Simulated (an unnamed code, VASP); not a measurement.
# Zn35S36 (V_Zn): VASP beside the unnamed code

Aim: how closely do two programs agree when they are given the same cell, functional and k mesh? The cell is taken from a series of runs on this material, whose earlier steps may have relaxed, scaled, displaced or heated it; both programs get it as it stands.

Calculated with the unnamed code; plane waves, with VASP 6.6.1 beside it; PBEsol.

### 1. Set-up

The cell holds 71 atoms: 35 Zn and 36 S. Its edges and angles: a = 11.363 Å, b = 11.363 Å, c = 15.150 Å, α = 60.0°, β = 60.0°, γ = 60.0°. It derives from ZnS (ZnS (F-43m)). Nearest the centre at fractional (0.333, 0.667, 0.500): S41 at 2.17 Å, S42 at 2.21 Å, S53 at 2.27 Å, S45 at 2.27 Å, Zn19 at 3.70 Å, Zn11 at 3.70 Å, Zn22 at 3.71 Å, Zn20 at 3.71 Å. The cell carries charge −1.

Structure file:

```xyz
71
Lattice="0.0000 8.0345 8.0345 8.0345 0.0000 8.0345 10.7127 10.7127 0.0000" Properties=species:S:1:pos:R:3 pbc="T T T"
Zn    8.0370    8.0356   16.0658
Zn   10.7174    2.6961    8.0304
Zn   13.3525    5.3945    8.0546
Zn   16.0532    8.0296    8.0405
Zn   13.3956   10.7143    2.6853
Zn    5.3650   10.7191   10.7079
Zn    8.0289    5.3476    2.6869
Zn   10.7103    8.0289    2.7014
Zn   16.0634   10.7137    5.3528
Zn    8.0345    2.6898    5.3457
Zn   10.6468    5.4182    5.4144
Zn   13.3323    8.0855    5.4089
Zn    0.0133    2.6824    2.6728
Zn   10.7549    5.3958   10.6637
Zn   13.3621    7.9915   10.6767
Zn    8.0363   10.6926    2.6855
Zn   13.3940   13.3826    5.3521
Zn    5.3705    5.3536    5.3459
Zn    8.0980    7.9660    5.4142
Zn   10.7660   10.6510    5.4094
Zn    5.3580    2.6773    8.0332
Zn    8.0937    5.4135    7.9711
Zn   13.3429   10.6614    7.9870
Zn    8.0425    5.3618   13.3810
Zn   10.7180    8.0369   13.3699
Zn    5.3540   10.7078    5.3556
Zn    8.0345   13.3879    5.3647
Zn    2.6816    5.3563    8.0320
Zn    5.3768    8.0365    8.0306
Zn    8.0752   10.6715    8.0549
Zn   10.7108   13.3722    8.0402
Zn    5.3636    5.3664   10.7072
Zn    8.0764    8.0753   10.6640
Zn   10.6728   10.6809   10.6768
Zn   13.3738   13.3887   10.7202
S     4.0143    4.0153    4.0171
S     6.7036    6.7029    4.0250
S     9.3730    9.3702    4.0378
S    12.0453   12.0443    4.0258
S     6.6987    4.0179    6.7071
S     9.4582    6.7779    6.7916
S    11.9948    9.3134    6.7698
S    14.7286   12.0478    6.7044
S     9.3728    4.0244    9.3744
S    12.0305    6.7260    9.3424
S    14.7239    9.3754    9.3792
S    17.4083   12.0477    9.3817
S     4.0199    6.6945    6.6943
S     6.7055    9.3710    6.6904
S     9.3762   12.0420    6.6933
S    12.0496   14.7249    6.6990
S     6.7053    6.6921    9.3745
S     9.4070    9.3494    9.3427
S    12.0565   12.0423    9.3791
S    14.7284   14.7271    9.3821
S     9.3734    6.6931   12.0418
S    12.0570    9.3757   12.0430
S    14.7320   12.0505   12.0547
S    17.4085   14.7269   12.0536
S     4.0177    9.3717    9.3726
S     6.6970   12.0507    9.3630
S     9.3728   14.7263    9.3798
S    12.0500   17.4037    9.3808
S     6.6956    9.3687   12.0522
S     9.3843   12.0575   12.0594
S    12.0517   14.7262   12.0725
S    14.7256   17.3990   12.0599
S     9.3753    9.3736   14.7283
S    12.0521   12.0594   14.7248
S    14.7232   14.7293   14.7275
S    17.4055   17.4036   14.7337
```

### 2. The unnamed code: single point, PBEsol

The unnamed code runs on its PAW soft_1 files.

A single point takes one fixed geometry, so differences don't come from the geometry; what else differs is listed under the comparison.

Contents of input.yaml:

```yaml
crystal:
  checkpoint: "../qm1_M1.relax_smeared.run"
  host: checkpoint
total_charge: -1
basis:
  ecutwfc: 750
  xc_grid: 2
hamiltonian:
  xc: pbesol
  pseudopotentials: { kind: paw, paw: { folder: soft_1 }, xc_functional: pbe }
kpoints:
  mp_grid: { grid: [2, 2, 2], shift: [0.5, 0.5, 0.5] }
magnetization:
  spin_polarized: true
  initial_magnetization: 1
  spin_locking: { lock_magnetization: hard }
scf:
  occupations: { method: fermi_dirac, width: 0.01 }
  max_iter: 80
output:
  forces: true
  charged_corrections:
    epsilon: 6.08
    static_epsilon: 8.98
    defect_position: [0.333333, 0.666667, 0.5]
  eigenvalues: true
checkpoint:
  write: "../qm1_M1.e750.run"
  compress: false
  write_wavefunctions: false
  write_every: 100000
```

Launch:

```
$ dft run input.yaml --threads 32 --pin off --max-ram 84787MiB --backend cuda --events-out ev --progress --plain --runs-dir out --max-vram 78GiB
```

Numbers of over 12 decimals in the logs are rounded to 6 here.

Output:

```text
crystal.checkpoint: the structure is that of <dir>, a `relax` run, at its step 6: its result, under pbesol at a charge of -1 e; 71 atoms read, 0 with a starting moment; no density is read with it (checkpoint.read); crystal.structure_sha256 for this input is
Engine: dft, aarch64-unknown-linux-gnu
Pseudopotentials: kind: paw
Pseudopotential: Zn, paw, valence charge 12, recommended cutoff 420 eV (normal), soft_1/Zn.paw
Pseudopotential: S, paw, valence charge 6, recommended cutoff 420 eV (normal), soft_1/S.paw
Functional definition: PBEsol
  exchange = pbesol_x
  correlation = pbesol_c
device memory: the entry about to start is reckoned to put 56.9 GiB on a device that reports 175.6 GiB free (of which the cap on the GPU budget leaves the run 78.0 GiB)
GPU FFT provider: cuFFT
GPU libraries: cuBLAS 13.8.1, cuFFT 12.4.0, cuSOLVER 12.3.2
GPU matrix products: emulated (plane waves: as basis.precision tells), large ones in fixed point in workspaces of 1.00 GiB
Crystal: 71 atoms, lattice volume = 1383.091 Å³
Basis set: ecut = 750 eV, 64553 PW (Γ), exchange–correlation on 216×216×288 points (8 copies of the dense FFT grid, shifted against one another)
Bands: 390, of which v1, the nominal top of the filled ones, is band 319 counted from 1 (318 counted from 0)
Symmetry: 1 space group operations
Space group: P1 (ITA 1), of the structure as read, at distance tolerance 1.1e-4 Å
Magnetic group: BNS 1.1 (UNI 1), of the structure as read, at distance tolerance 1.1e-4 Å
k-points: 4 of 8 (time reversal used)
Non-local potential: Zn, projectors of the file, l = 0: 2, l = 1: 2, l = 2: 3, l = 3: 1
Non-local potential: S, projectors of the file, l = 0: 2, l = 1: 2, l = 2: 1
PAW form: soft (Blöchl's): semilocal exchange-correlation on the pseudo side does not see the compensation charge
PAW frozen core: Zn, regenerated for the run's functional, and the local potential with it (the file was generated under x = pbe(κ = 0.804, μ = 0.219515), c = pbe(β = 0.066725))
PAW frozen core: S, regenerated for the run's functional, and the local potential with it (the file was generated under x = pbe(κ = 0.804, μ = 0.219515), c = pbe(β = 0.066725))
PAW one-centre angular grid: Zn, 590 points (default); XC on 64 Gauss nodes
PAW one-centre angular grid: S, 110 points (default); XC on 64 Gauss nodes
Initial density: superposition of atomic densities (chi_scale 0.1, normalization cell, long waves kept (reshape's long-wave potential 0.16 eV rms))
Starting moments: Σ|m| = 1 μB on 71 of 71 sites
Initial wavefunctions: pseudopotential atomic-orbital guess
GPU buffer pool allocated for 1679616 grid points (all kernels)
GPU transforms: local potential and band sums: pruned to the plane-wave sphere, on 108×108×135
Functional: x = pbesol(κ = 0.804, μ = 0.123457), c = pbesol(β = 0.046)
iter 1 solved again at ethr=1.50e-3 eV; its pass at ethr=3.10e-3 eV (dr2=9.54e0 eV) is discarded
SCF iter   1: F=—  HF=-146739.552280 eV  |Δ(HF+E_count)|=         —  Δρ=1.73e-2 (↑1.66e-2 ↓1.73e-2)  dr2=9.58e0  dr2_m=2.65e-2  M=1.000 μB ∫|m|=1.014 μB  Hψ=24154
preconditioner: auto → Resta (q_TF=auto, 2.398 Å⁻¹)  ε∞=6.4  [insulator: Δε(μ)=0.093 eV  Ē_g=10.836 eV  σ=0.010 eV  W_gap=0.62  n_scr=334 (ndim 8)  ℏωp=25.2 eV  f_vac=0.000  D(μ)=17.25/eV (n_scr^D=82)  ε∞_Penn≈6.4]
spin=Collinear: Resta preconditioning applied to the charge; magnetization (m = ρ↑ − ρ↓) channel mixes plain (no charge-response kernel on spin).
SCF iter   2: F=—  HF=-146738.220503 eV  |Δ(HF+E_count)|=    1.33e0  Δρ=1.14e-2 (↑1.11e-2 ↓1.14e-2)  dr2=4.63e0  dr2_m=1.26e-2  M=1.000 μB ∫|m|=1.019 μB  Hψ=3613
SCF iter   3: F=—  HF=-146737.371379 eV  |Δ(HF+E_count)|=   8.49e-1  Δρ=4.34e-3 (↑4.17e-3 ↓4.34e-3)  dr2=6.16e-1  dr2_m=1.31e-3  M=1.000 μB ∫|m|=1.042 μB  Hψ=5282
SCF iter   4: F=—  HF=-146737.173772 eV  |Δ(HF+E_count)|=   1.98e-1  Δρ=1.37e-3 (↑1.32e-3 ↓1.37e-3)  dr2=7.03e-2  dr2_m=5.47e-5  M=1.000 μB ∫|m|=1.051 μB  Hψ=5393
SCF iter   5: F=—  HF=-146737.198992 eV  |Δ(HF+E_count)|=   2.52e-2  Δρ=2.86e-4 (↑2.70e-4 ↓2.86e-4)  dr2=4.57e-3  dr2_m=2.83e-5  M=1.000 μB ∫|m|=1.055 μB  Hψ=5460
SCF iter   6: F=—  HF=-146737.203451 eV  |Δ(HF+E_count)|=   4.46e-3  Δρ=1.79e-4 (↑1.13e-4 ↓1.79e-4)  dr2=1.52e-3  dr2_m=4.70e-5  M=1.000 μB ∫|m|=1.056 μB  Hψ=5112
SCF iter   7: F=—  HF=-146737.203737 eV  |Δ(HF+E_count)|=   2.86e-4  Δρ=1.66e-4 (↑8.45e-5 ↓1.66e-4)  dr2=1.19e-3  dr2_m=5.04e-5  M=1.000 μB ∫|m|=1.056 μB  Hψ=4886
SCF iter   8: F=—  HF=-146737.203440 eV  |Δ(HF+E_count)|=   2.98e-4  Δρ=5.17e-5 (↑2.97e-5 ↓5.17e-5)  dr2=1.43e-4  dr2_m=4.64e-6  M=1.000 μB ∫|m|=1.056 μB  Hψ=4701
SCF iter   9: F=—  HF=-146737.203136 eV  |Δ(HF+E_count)|=   3.04e-4  Δρ=1.64e-5 (↑1.25e-5 ↓1.64e-5)  dr2=1.12e-5  dr2_m=2.17e-7  M=1.000 μB ∫|m|=1.056 μB  Hψ=4881
SCF iter  10: F=—  HF=-146737.204742 eV  |Δ(HF+E_count)|=   1.61e-3  Δρ=7.82e-6 (↑7.54e-6 ↓7.82e-6)  dr2=1.80e-6  dr2_m=1.02e-8  M=1.000 μB ∫|m|=1.056 μB  Hψ=4857
SCF iter  11: F=—  HF=-146737.204743 eV  |Δ(HF+E_count)|=   1.98e-7  Δρ=4.32e-6 (↑3.89e-6 ↓4.32e-6)  dr2=6.09e-7  dr2_m=7.08e-9  M=1.000 μB ∫|m|=1.056 μB  Hψ=4865
SCF iter  12: F=—  HF=-146737.204743 eV  |Δ(HF+E_count)|=   1.62e-8  Δρ=1.40e-6 (↑1.40e-6 ↓1.39e-6)  dr2=1.04e-7  dr2_m=1.34e-10  M=1.000 μB ∫|m|=1.056 μB  Hψ=4863
SCF iter  13: F=-146737.204743 eV  HF=-146737.204743 eV  |Δ(HF+E_count)|=   6.25e-8  Δρ=6.00e-7 (↑5.97e-7 ↓6.00e-7)  dr2=2.56e-8  dr2_m=7.98e-11  M=1.000 μB ∫|m|=1.056 μB  Hψ=18462
SCF 1 converged in 13 iterations: F = -146737.204743 eV  dr2 = 2.56e-8
  greatest PAW one-centre occupation: 0.984 electrons in one spin orbital (limit 2), on the Zn atom at site 26 (counted from 0), in its partial waves of l = 2
SCF converged after 13 iterations
Stability checked in part: among states of this total moment the steps that led to this state did not find it unstable. No probe was made; neither looks for a lower state of another moment (fixed_total_moment; see scf.lower_state_search)
Magnetization: 1.0000 μB (319.0000 up, 318.0000 down)
Absolute magnetization: 1.0582 μB (∫|ρ↑−ρ↓|, with the PAW one-centre terms)
Spin contamination: 0.0007 ħ² per cell (⟨S²⟩ above its minimum at these occupations)
Per-site moments (μB) at R_I (Å): [(0.000520155, 0.955851), (0.018076, 0.955793), (0.000934519, 0.953465), (0.021998, 0.953481), (0.00787542, 0.938755), (0.00644168, 0.955401), (0.000817811, 0.955541), (0.011191, 0.955894), (0.000944736, 0.9568
Free energy (F): -146737.204743 eV
Harris-Foulkes:  -146737.204743 eV  (|F-HF|=1.46e-8)
Internal energy: -146737.199400 eV  (E = F + TS)
E sigma→0 (E₀):  -146737.202071 eV
Entropy (-TS):   -0.005343 eV (-0.075 meV/atom)
Fermi energy:    5.843192 (↑ 7.125505, ↓ 5.829348) eV
--- Per-component energies (eV) ---
  E_band       = 137.187211
  E_kinetic    = 8986.482508
  E_local      = -79823.298050  (includes V_loc(G=0)·N_el)
  E_nonlocal   = 30011.579364
  E_hartree    = 30406.688133
  E_xc         = -5902.349459
  E_vxc        = -4786.836608  (∫ρ·V_xc dr)
  E_paw        = -86436.631459  (= ΣΔE_a)
  E_vpaw       = -15064.135841  (= ΣTr[D̂ρ^β])
  E_aug_tail   = -0.000128  (compensation charges beyond the density's cutoff)
  E_ewald      = -44009.807940
  E_core_change = 30.137632  (= ΣΔE_core)
  E_smearing   = -0.005343  (= −TS)
  E_closure    = -0.000000  (closes the sum)
  E_deformation_potential = -11.973788  (in the stress; not in F)
  Σ components = -146737.204743   (vs F -146737.204743, Δ=0.00e0)
--- Forces (eV/Å), atoms counted from 1 ---
  atom   1  Zn    -0.00810589    -0.01152133     0.02298503
  atom   2  S      0.00421115     0.00928481    -0.01796989
  atom   3  Zn    -0.00563357    -0.00821243     0.01754659
  atom   4  S      0.02727169     0.00088283    -0.00415449
  atom   5  Zn    -0.00165003    -0.01694441     0.04667394
  atom   6  S      0.01131756    -0.00249790    -0.02465201
  [... 65 more lines of this table ...]
  max |Σ_I F_I| component: 2.40e-6 eV/Å
--- Charged-cell corrections in eV (Makov–Payne, q = -1.000 e, ε = 6.080 of the electrons, 8.980 with the ions) ---
  F (periodic)     = -146737.204743  (uncorrected; the corrections below are reported, never added to it)
  E_corr1          = +0.302093  (monopole, q²α_M/2εL)
  F Makov-Payne    = n/a  (the rows are of the electrons' constant alone; dft place-levels tells what screens the charge)
  no potential alignment in this run, which stands beside a crystal: run the host's input off dft write-host-input, and read the two finished runs by dft place-levels (neither reads a slab, a wire or a sheet, whose cell leaves a vacuum)
--- Band table (eV; the first three rows and the last of 8) ---
  k-point 0 ↑: bands = ["-7.4618", "-7.1079", "-7.0333", "-6.9954", "-6.9089", "-6.9042", "-6.8087", "-6.8032", "-6.7360", "-6.7025", "-6.6922", "-6.6490", "-6.6281", "-6.5511", "-6.5292", "-6.4862", 
  k-point 1 ↑: bands = ["-7.3878", "-7.2786", "-7.0496", "-6.9861", "-6.9559", "-6.8820", "-6.7134", "-6.7104", "-6.7045", "-6.6544", "-6.6507", "-6.6158", "-6.5976", "-6.5856", "-6.5706", "-6.5361", 
  k-point 2 ↑: bands = ["-7.3429", "-7.1879", "-7.1548", "-7.0729", "-6.9742", "-6.8848", "-6.7644", "-6.7446", "-6.7115", "-6.6833", "-6.6060", "-6.5877", "-6.5542", "-6.5439", "-6.5342", "-6.5247", 
  k-point 3 ↓: bands = ["-7.3316", "-7.1775", "-7.1426", "-7.0585", "-6.9609", "-6.8681", "-6.7528", "-6.7334", "-6.6982", "-6.6699", "-6.5923", "-6.5752", "-6.5416", "-6.5301", "-6.5248", "-6.5110",
```

Elapsed: 7.9 s, on 1 × NVIDIA GB200 (shared by up to 2 runs) with 32 threads of Arm Neoverse V2, shared host; peak memory 2.2 GiB.

In the SCF lines HF is the Harris–Foulkes energy and dr2 the Hartree energy of the density residual, in eV; the loop may stop once dr2 is under the threshold and the program's other checks hold. Hψ counts applications of the Hamiltonian.

(Part 1 of 2 ends here.)

[Lines on the potential files, build, host, timing and source positions are cut from VASP's logs without a mark.]

[Logs are printed without paths, hosts, clocks, repeated set-up lines and the standing remarks that a program may print on its own settings, such as how far it seeks lower states.]

[Hosts, paths, dates, database ids (printed as entryN), source tags and the programs' standing remarks are cut or masked in the printed files.]

[VASP runs that did not converge can be left out without a line of their own.]
